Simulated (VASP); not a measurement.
Write the native input for VASP 6.6.1 that does the following.

* Task: single point
* Functional: PBE
* Potentials or basis: VASP PAW PBE potentials, release 64 (Ba_sv, O)
* Cutoff: 520 eV
* k mesh: 12 × 12 × 12
* Occupations: gaussian, width 0.05 eV
* Spin: no spin polarisation
* Dipole correction: no
* Further INCAR settings: ALGO = Fast; EDIFF = 1e-06; NBANDS = 18

The structure of BaO2 lies in POSCAR:

```
BaO2
1.0
   -2.0475747294      2.0475747294      2.9208101980
    2.0475747294     -2.0475747294      2.9208101980
    2.0475747294      2.0475747294     -2.9208101980
Ba O
1 2
Direct
    0.0000000000      0.0000000000      0.0000000000
    0.3907000000      0.3907000000      0.0000000000
    0.6093000000      0.6093000000      0.0000000000
```

One way to write it, as run:

INCAR

```
SYSTEM = BaO2
ALGO = Fast
EDIFF = 1E-6
ENCUT = 520
GGA = PE
ISIF = 2
ISMEAR = 0
LASPH = .TRUE.
LCHARG = .FALSE.
LREAL = .FALSE.
LWAVE = .FALSE.
NBANDS = 18
NELM = 100
PREC = Accurate
SIGMA = 0.05
```

KPOINTS

```
k-points
0
G
  12 12 12
  0 0 0
```

Potentials or basis: VASP PAW PBE potentials, release 64 (Ba_sv, O).

Command:

```bash
$ cat potpaw_PBE.64/Ba_sv/POTCAR potpaw_PBE.64/O/POTCAR > POTCAR
$ mpirun -np 1 vasp_std > vasp.out
```

It gave:

The pressure is 25.0 GPa and the largest force is 6.738 eV/Å. The band gap on the k mesh is 0.88 eV, indirect (least direct gap 0.97 eV).

Caveat: so large a pressure means that the cell lies far from this level's equilibrium, or that cutoff or potentials fall short; spin-orbit coupling is left out, which moves the levels of the heavy elements; forces of over 1 eV/Å show positions far from the minimum, so gaps and moduli don't describe the material at rest.

Wall time 88 s on 1 thread of AMD EPYC 9R45 (Zen 5), with other jobs on the host, peak memory 0.25 GiB.
